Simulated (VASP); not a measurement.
# W8Se15 (a cell with a defect) in VASP: further runs

One crystal, W8Se15 (a cell with a defect), is run at these levels: PBEsol; tasks: single point.

Everything below comes from runs of VASP 6.6.1. Logs are shortened: lines on timing, memory, paths and dates and some standing lists are left out, and cuts for length are marked.

## (1) The structure

The cell holds a defect, 23 atoms: a = 6.580 Å, b = 6.580 Å, c = 12.970 Å, α = 90.00°, β = 90.00°, γ = 120.00°.

## (2) Single point, PBEsol, collinear spin, ferromagnetic start

INCAR

```
SYSTEM = W8Se15
  PREC = Accurate
  ENCUT = 350
  EDIFF = 1E-5
  ISMEAR = 0
  SIGMA = 0.03
  LREAL = Auto
  LASPH = .TRUE.
  NELM = 120
  ALGO = Normal
  ISIF = 2
  LWAVE = .FALSE.
  LCHARG = .FALSE.
  ISPIN = 2
  MAGMOM = 0 0 0 0 0.67 0.67 0.67 0 0 0 0 0 0 0 0 0 0 0 0 0 0 0 0
  LORBIT = 11
  LMAXMIX = 4
  GGA = PS
  KPAR = 2
```

KPOINTS

```
regular mesh
0
G
  3 3 1
  0 0 0
```

POSCAR

```
W8Se15
1.0
    6.5799969009      0.0000000000      0.0000000000
   -3.2899984505      5.6984444730      0.0000000000
    0.0000000000      0.0000000000     12.9700000000
W Se
8 15
Direct
    0.1666666667      0.3333333333      0.2500000000
    0.1666666667      0.8333333333      0.2500000000
    0.6666666667      0.3333333333      0.2500000000
    0.6666666667      0.8333333333      0.2500000000
    0.3333333333      0.1666666667      0.7500000000
    0.3333333333      0.6666666667      0.7500000000
    0.8333333333      0.1666666667      0.7500000000
    0.8333333333      0.6666666667      0.7500000000
    0.1666666667      0.8333333333      0.6210000000
    0.6666666667      0.3333333333      0.6210000000
    0.6666666667      0.8333333333      0.6210000000
    0.3333333333      0.1666666667      0.1210000000
    0.3333333333      0.6666666667      0.1210000000
    0.8333333333      0.1666666667      0.1210000000
    0.8333333333      0.6666666667      0.1210000000
    0.1666666667      0.3333333333      0.8790000000
    0.1666666667      0.8333333333      0.8790000000
    0.6666666667      0.3333333333      0.8790000000
    0.6666666667      0.8333333333      0.8790000000
    0.3333333333      0.1666666667      0.3790000000
    0.3333333333      0.6666666667      0.3790000000
    0.8333333333      0.1666666667      0.3790000000
    0.8333333333      0.6666666667      0.3790000000
```

Potentials or basis: VASP PAW PBE potentials, release 64 (W_sv, Se).

Launch:

```
$ cat potpaw_PBE.64/W_sv/POTCAR potpaw_PBE.64/Se/POTCAR > POTCAR
$ mpirun -np 4 vasp_std > vasp.out
```

OUTCAR:

```text
SYSTEM = W8Se15
   PREC = Accurate
   ENCUT = 350
   EDIFF = 1E-5
   ISMEAR = 0
   LREAL = Auto
   LASPH = .TRUE.
   NELM = 120
   ISIF = 2
   ISPIN = 2
   LORBIT = 11
   GGA = PS

 ion  position               nearest neighbor table
   1  0.167  0.333  0.250-  12 2.53  20 2.53  14 2.53  22 2.53  21 2.53  13 2.53   4 3.29   4 3.29
                             3 3.29   3 3.29   2 3.29   2 3.29
   2  0.167  0.833  0.250-  13 2.53  21 2.53  15 2.53  23 2.53  12 2.53  20 2.53   3 3.29   3 3.29
                             4 3.29   4 3.29   1 3.29   1 3.29
   3  0.667  0.333  0.250-  14 2.53  22 2.53  20 2.53  12 2.53  15 2.53  23 2.53   2 3.29   2 3.29
                             1 3.29   1 3.29   4 3.29   4 3.29
   4  0.667  0.833  0.250-  15 2.53  23 2.53  21 2.53  13 2.53  22 2.53  14 2.53   1 3.29   1 3.29
                             2 3.29   2 3.29   3 3.29   3 3.29
   5  0.333  0.167  0.750-  16 2.53  10 2.53  18 2.53  17 2.53   9 2.53   8 3.29   8 3.29   7 3.29
                             7 3.29   6 3.29   6 3.29
   6  0.333  0.667  0.750-   9 2.53  17 2.53  11 2.53  19 2.53  16 2.53   7 3.29   7 3.29   8 3.29
                             8 3.29   5 3.29   5 3.29
   7  0.833  0.167  0.750-  10 2.53  18 2.53  16 2.53  11 2.53  19 2.53   6 3.29   6 3.29   5 3.29
                             5 3.29   8 3.29   8 3.29
   8  0.833  0.667  0.750-  11 2.53  19 2.53  17 2.53   9 2.53  18 2.53  10 2.53   5 3.29   5 3.29
                             6 3.29   6 3.29   7 3.29   7 3.29
   9  0.167  0.833  0.621-   6 2.53   8 2.53   5 2.53
  10  0.667  0.333  0.621-   7 2.53   5 2.53   8 2.53
  11  0.667  0.833  0.621-   8 2.53   6 2.53   7 2.53
  12  0.333  0.167  0.121-   1 2.53   3 2.53   2 2.53
  13  0.333  0.667  0.121-   2 2.53   4 2.53   1 2.53
  14  0.833  0.167  0.121-   3 2.53   1 2.53   4 2.53
  15  0.833  0.667  0.121-   4 2.53   2 2.53   3 2.53
  16  0.167  0.333  0.879-   5 2.53   7 2.53   6 2.53
  17  0.167  0.833  0.879-   6 2.53   8 2.53   5 2.53
  18  0.667  0.333  0.879-   7 2.53   5 2.53   8 2.53
  19  0.667  0.833  0.879-   8 2.53   6 2.53   7 2.53
  20  0.333  0.167  0.379-   1 2.53   3 2.53   2 2.53
  21  0.333  0.667  0.379-   2 2.53   4 2.53   1 2.53
  22  0.833  0.167  0.379-   3 2.53   1 2.53   4 2.53
  23  0.833  0.667  0.379-   4 2.53   2 2.53   3 2.53

  LATTYP: Found a hexagonal cell.
 ALAT       =     6.5799969009
 C/A-ratio  =     1.9711255484

  Lattice vectors:

 A1 = (   6.5799969009,   0.0000000000,   0.0000000000)
 A2 = (  -3.2899984505,   5.6984444730,   0.0000000000)
 A3 = (   0.0000000000,   0.0000000000,  12.9700000000)

Analysis of symmetry for initial positions (statically):
=====================================================================
 Subroutine PRICEL returns:
 Original cell was already a primitive cell.

 Routine SETGRP: Setting up the symmetry group for a
 hexagonal supercell.

 Subroutine GETGRP returns: Found  6 space group operations
 (whereof  2 operations were pure point group operations)
 out of a pool of 24 trial point group operations.

The static configuration has the point symmetry C_1h.
 The point group associated with its full space group is C_3v.

Analysis of symmetry for dynamics (positions and initial velocities):
=====================================================================
 Subroutine PRICEL returns:
 Original cell was already a primitive cell.

 Routine SETGRP: Setting up the symmetry group for a
 hexagonal supercell.

 Subroutine GETGRP returns: Found  6 space group operations
 (whereof  2 operations were pure point group operations)
 out of a pool of 24 trial point group operations.

The dynamic configuration has the point symmetry C_1h.
 The point group associated with its full space group is C_3v.

Analysis of structural, dynamic, and magnetic symmetry:
=====================================================================
 Subroutine PRICEL returns:
 Original cell was already a primitive cell.

 Routine SETGRP: Setting up the symmetry group for a
 hexagonal supercell.

 Subroutine GETGRP returns: Found  6 space group operations
 (whereof  2 operations were pure point group operations)
 out of a pool of 24 trial point group operations.

The overall configuration has the point symmetry C_1h.
 The point group associated with its full space group is C_3v.

 Subroutine INISYM returns: Found  6 space group operations
 (whereof  2 operations are pure point group operations),
 and found     1 'primitive' translations

----------------------------------------------------------------------------------------

                                     Primitive cell

  volume of cell :     486.3198

  direct lattice vectors                    reciprocal lattice vectors
     6.579996901  0.000000000  0.000000000     0.151975755  0.087743243  0.000000000
    -3.289998451  5.698444473  0.000000000     0.000000000  0.175486487  0.000000000
     0.000000000  0.000000000 12.970000000     0.000000000  0.000000000  0.077101002

  length of vectors
     6.579996901  6.579996901 12.970000000     0.175486487  0.175486487  0.077101002

[... 78 lines left out ...]
            Coordinates               Weight
  0.000000  0.000000  0.000000      1.000000
  0.333333 -0.000000  0.000000      6.000000
  0.333333  0.333333  0.000000      2.000000
   k-points           NKPTS =      3   k-points in BZ     NKDIM =      3   number of bands    NBANDS=    122
   number of dos      NEDOS =    301   number of ions     NIONS =     23
   total plane-waves  NPLWV = 128000
   dimension x,y,z NGX =    40 NGY =   40 NGZ =   80
   dimension x,y,z NGXF=    80 NGYF=   80 NGZF=  160
   ions per type =               8  15
   NGX,Y,Z   is equivalent  to a cutoff of  10.11, 10.11, 10.25 a.u.
   NGXF,Y,Z  is equivalent  to a cutoff of  20.21, 20.21, 20.51 a.u.
 SYSTEM =  W8Se15
   PREC   = accura    normal or accurate (medium, high low for compatibility)
   ISTART =      0    job   : 0-new  1-cont  2-samecut
   ICHARG =      2    charge: 1-file 2-atom 10-const
   ISPIN  =      2    spin polarized calculation?
   LNONCOLLINEAR =      F non collinear calculations
   LSORBIT =      F    spin-orbit coupling
   LASPH  =      T    aspherical Exc in radial PAW
   ENCUT  =  350.0 eV  25.72 Ry    5.07 a.u.  10.04 10.04 19.78*2*pi/ulx,y,z
   NELM   =    120;   NELMIN=  2; NELMDL= -5     # of ELM steps
   EDIFF  = 0.1E-04   stopping-criterion for ELM
   LREAL  =      T    real-space projection
   EDIFFG = 0.1E-03   stopping-criterion for IOM
   NSW    =      0    number of steps for IOM
   IBRION =     -1    ionic relax: 0-MD 1-quasi-New 2-CG
   NFREE  =      0    steps in history (QN), initial steepest desc. (CG)
   ISIF   =      2    stress and relaxation
   ISYM   =      2    0-nonsym 1-usesym 2-fastsym
   POTIM  = 0.5000    time-step for ionic-motion
   TEBEG  =    0.0;   TEEND  =   0.0 temperature during run
   PSTRESS=    0.0 pullay stress
   NELECT =     202.0000    total number of electrons
   NUPDOWN=      -1.0000    fix difference up-down
   EMIN   =  10.00;   EMAX   =-10.00  energy-range for DOS
   EFERMI =   0.00;   METHOD = LEGACY
   ISMEAR =     0;   SIGMA  =   0.03  broadening in eV -4-tet -1-fermi 0-gaus
   EFERMI_NEDOS =   21; number of points for ismear=-14 and -15
   IALGO  =     38    algorithm
   IMIX   =      4    mixing-type and parameters
     AMIX     =   0.40;   BMIX     =  1.00
     AMIX_MAG =   1.60;   BMIX_MAG =  1.00
  volume/ion in A,a.u.               =      21.14       142.69
  Fermi-wavevector in a.u.,A,eV,Ry     =   1.221475  2.308253 20.299912  1.492001
  Thomas-Fermi vector in A             =   2.356656
   LORBIT       =     11    0 simple, 1 ext, 2 COOP (PROOUT), +10 PAW based schemes
   GGA     = PS    functional components
   LHFCALC =     F    Hartree Fock is set to
   AEXX    =    0.0000 exact exchange contribution
   IVDW    =     0    specifies the selected vdW correction
   LEPSILON=     F    determine dielectric tensor
   LRPA    =     F    only Hartree local field effects (RPA)
 spin polarized calculation
 Gauss-broadening in eV      SIGMA  =   0.03
  energy-cutoff  :      350.00
  volume of cell :      486.32
 maximum number of plane-waves:      7242
   NGX = 21   NGY = 21   NGZ = 39

 number of electron     202.0000017 magnetization       0.0040588

 Free energy of the ion-electron system (eV)
  ---------------------------------------------------
  ext. energy  EPLUGINS =         0.00000000
  ---------------------------------------------------
  free energy    TOTEN  =      -178.88848771 eV

  energy without entropy =     -178.88848771  energy(sigma->0) =     -178.88848771

 E-fermi :   5.8817     XC(G=0): -10.6728

 val. band max:        5.6843153005   @ k =   0.0000   0.0000   0.0000
 cond. band min:       6.0927778366   @ k =   0.3333   0.3333   0.0000
 fundamental gap:      0.4084625361
 Fermi energy:         5.8816636199

 spin component 1

 k-point     1 :       0.0000    0.0000    0.0000
  band No.  band energies     occupation
      1     -68.6467      1.00000
      2     -68.5888      1.00000
      3     -68.5818      1.00000
      4     -68.5818      1.00000
      5     -68.5658      1.00000
      6     -68.5559      1.00000
[... 337 lines left out ...]
    112       7.7441      0.00000
    113       7.7626      0.00000
 Fermi energy:         5.8816636199

 spin component 2

 k-point     1 :       0.0000    0.0000    0.0000
  band No.  band energies     occupation
      1     -68.6466      1.00000
      2     -68.5888      1.00000
      3     -68.5817      1.00000
      4     -68.5817      1.00000
      5     -68.5659      1.00000
      6     -68.5559      1.00000
[... 337 lines left out ...]
    112       7.7443      0.00000
    113       7.7628      0.00000
 [bands above 113 left out]

------------------------ aborting loop because EDIFF is reached ----------------------------------------

  FORCE on cell =-STRESS in cart. coord.  units (eV):
  Direction    XX          YY          ZZ          XY          YZ          ZX
  --------------------------------------------------------------------------------------
  -------------------------------------------------------------------------------------
  Total      -11.8057789    -11.8057789      0.0488463      0.0000000      0.0000000     -0.0000000
  in kB      -38.8940567    -38.8940567      0.1609238      0.0000000      0.0000000     -0.0000000
  external PRESSURE =     -25.8757299 kB  Pullay stress =       0.0000000 kB

 VOLUME and BASIS-vectors are now :
 -----------------------------------------------------------------------------
  energy-cutoff  :      350.00
  volume of cell :      486.32
      direct lattice vectors                 reciprocal lattice vectors
     6.579996901  0.000000000  0.000000000     0.151975755  0.087743243  0.000000000
    -3.289998451  5.698444473  0.000000000     0.000000000  0.175486487  0.000000000
     0.000000000  0.000000000 12.970000000     0.000000000  0.000000000  0.077101002

 POSITION                                       TOTAL-FORCE (eV/Angst)
 -----------------------------------------------------------------------------------
      0.00000      1.89948      3.24250         0.000000     -0.000000     -0.005536
     -1.64500      4.74870      3.24250         0.000514      0.000296      0.023606
      3.29000      1.89948      3.24250         0.000000     -0.000593      0.023606
      1.64500      4.74870      3.24250        -0.000514      0.000296      0.023606
      1.64500      0.94974      9.72750        -0.757362      0.437263      0.346311
     -0.00000      3.79896      9.72750         0.000000     -0.874527      0.346311
[... 15 lines left out ...]
      4.93500      0.94974      4.91563         0.025686      0.014830     -0.089124
      3.29000      3.79896      4.91563         0.000000     -0.000000     -0.100782
 -----------------------------------------------------------------------------------
    total drift:                               -0.000000      0.000000     -0.002438

  FREE ENERGIE OF THE ION-ELECTRON SYSTEM (eV)
  ---------------------------------------------------
  free  energy   TOTEN  =      -178.8884877094 eV

  energy  without entropy=     -178.8884877094  energy(sigma->0) =     -178.88848771

 total charge

# of ion       s       p       d       tot
------------------------------------------
    1        2.312   6.281   3.391  11.985
    2        2.312   6.281   3.393  11.986
    3        2.312   6.281   3.393  11.986
    4        2.312   6.281   3.393  11.986
    5        2.312   6.248   3.332  11.891
    6        2.312   6.248   3.332  11.891
[... 15 lines left out ...]
   22        1.477   2.342   0.071   3.890
   23        1.476   2.341   0.072   3.889
--------------------------------------------------
tot         40.641  85.211  28.035 153.887

 magnetization (x)

# of ion       s       p       d       tot
------------------------------------------
    1       -0.000  -0.000  -0.000  -0.000
    2       -0.000  -0.000  -0.000  -0.000
    3       -0.000  -0.000  -0.000  -0.000
    4       -0.000  -0.000  -0.000  -0.000
    5        0.000   0.000  -0.000  -0.000
    6        0.000   0.000  -0.000  -0.000
[... 15 lines left out ...]
   22       -0.000   0.000  -0.000   0.000
   23       -0.000   0.000  -0.000   0.000
--------------------------------------------------
tot         -0.000  -0.000  -0.000  -0.000
```

Wall time 67 s (4 MPI ranks of Intel Xeon 6975P-C (Granite Rapids), shared host); peak memory 0.34 GiB.

Results:

```yaml
Free_energy: -178.8885 eV
Pressure: -2.6 GPa
Largest_force: 0.941 eV/Å
Band_gap_on_the_k_mesh: 0.41 eV, indirect (least direct gap 0.61 eV)
Net_moment: 0.00 μB per cell
Valence_electrons_inside_the_program's_atomic_spheres: W 11.98, 11.99, 11.89; Se 3.88, 3.89
```

Forces on the atoms (eV/Å):
```
W    0.000  0.000 -0.006
W    0.001  0.000  0.024
W    0.000 -0.001  0.024
W   -0.001  0.000  0.024
W   -0.757  0.437  0.346
W    0.000 -0.875  0.346
W    0.757  0.437  0.346
W    0.000  0.000 -0.357
Se  -0.076 -0.044  0.065
Se   0.000  0.088  0.065
Se   0.076 -0.044  0.065
Se  -0.013  0.007  0.090
Se   0.000 -0.015  0.090
Se   0.013  0.007  0.090
Se   0.000  0.000  0.086
Se   0.000  0.000 -0.492
Se   0.341  0.197 -0.146
Se   0.000 -0.394 -0.146
Se  -0.341  0.197 -0.146
Se  -0.026  0.015 -0.089
Se   0.000 -0.030 -0.089
Se   0.026  0.015 -0.089
Se   0.000  0.000 -0.101
```

Levels at points of the mesh, in eV from the valence-band top:
Spin up:
| k point | band 97 | band 98 | band 99 | band 100 | band 101 | band 102 | band 103 | band 104 | band 105 | band 106 |
| --- | --- | --- | --- | --- | --- | --- | --- | --- | --- | --- |
| (0.00, 0.00, 0.00) | -1.12 | -1.04 | -0.99 | -0.20 | 0.00 | 1.07 | 1.07 | 2.17 | 2.17 | 2.17 |
Spin down:
```
           k point  band 99  band 100  band 101  band 102  band 103  band 104
(0.00, 0.00, 0.00)    -0.99     -0.20      0.00      1.07      1.07      2.17
```

Caveat: the PAW data sets were made with another functional, which shifts forces and pressure a little; spin-orbit coupling is left out, which moves the levels of the heavy elements. Expect the measured gap to be larger: semilocal functionals such as PBEsol lack the derivative discontinuity.

## (3) Single point, PBEsol, collinear spin, ferromagnetic start

INCAR: that of step 2 with these lines changed.

```diff
@@ -14,3 +14,3 @@
   ISPIN = 2
-  MAGMOM = 0 0 0 0 0.67 0.67 0.67 0 0 0 0 0 0 0 0 0 0 0 0 0 0 0 0
+  MAGMOM = 0 0 0 0 0.13 0.13 0.13 0 0 0 0 0 0 0 0 0 0 0 0 0 0 0 0
   LORBIT = 11
```

KPOINTS is that of step 2.

POSCAR is that of step 2.

Potentials or basis: VASP PAW PBE potentials, release 64 (W_sv, Se).

Launch:

```
$ cat potpaw_PBE.64/W_sv/POTCAR potpaw_PBE.64/Se/POTCAR > POTCAR
$ mpirun -np 4 vasp_std > vasp.out
```

It took 77 s on 4 MPI ranks of Intel Xeon 6975P-C (Granite Rapids), shared host; peak memory 0.33 GiB.

It converged, with:

```
Free energy                                           : -178.8885 eV
Pressure                                              : -2.6 GPa
Largest force                                         : 0.941 eV/Å
Band gap on the k mesh                                : 0.41 eV, indirect (least direct gap 0.62 eV)
Net moment                                            : 0.00 μB per cell
Valence electrons inside the program's atomic spheres : W 11.98, 11.99, 11.89; Se 3.88, 3.89
```

Forces on the atoms (eV/Å):
```
W    0.000  0.000 -0.006
W    0.000  0.000  0.023
W    0.000 -0.001  0.023
W    0.000  0.000  0.023
W   -0.757  0.437  0.346
W    0.000 -0.874  0.346
W    0.757  0.437  0.346
W    0.000  0.000 -0.357
Se  -0.076 -0.044  0.065
Se   0.000  0.088  0.065
Se   0.076 -0.044  0.065
Se  -0.013  0.007  0.090
Se   0.000 -0.015  0.090
Se   0.013  0.007  0.090
Se   0.000  0.000  0.086
Se   0.000  0.000 -0.492
Se   0.341  0.197 -0.146
Se   0.000 -0.394 -0.146
Se  -0.341  0.197 -0.146
Se  -0.026  0.015 -0.089
Se   0.000 -0.030 -0.089
Se   0.026  0.015 -0.089
Se   0.000  0.000 -0.101
```

Stress tensor (GPa, compression positive):
```
-3.89  0.00  0.00
 0.00 -3.89  0.00
 0.00  0.00  0.02
```

Levels at points of the mesh, in eV from the valence-band top:
Spin up:
```
           k point  band 99  band 100  band 101  band 102  band 103  band 104
(0.00, 0.00, 0.00)    -0.99     -0.20      0.00      1.07      1.07      2.17
```
Spin down:
```csv
k point,band 97,band 98,band 99,band 100,band 101,band 102,band 103,band 104,band 105,band 106
"(0.00, 0.00, 0.00)",-1.12,-1.04,-0.99,-0.20,0.00,1.07,1.07,2.17,2.17,2.17
```

Caveat: the PAW data sets were made with another functional, which shifts forces and pressure a little; spin-orbit coupling is left out, which moves the levels of the heavy elements.
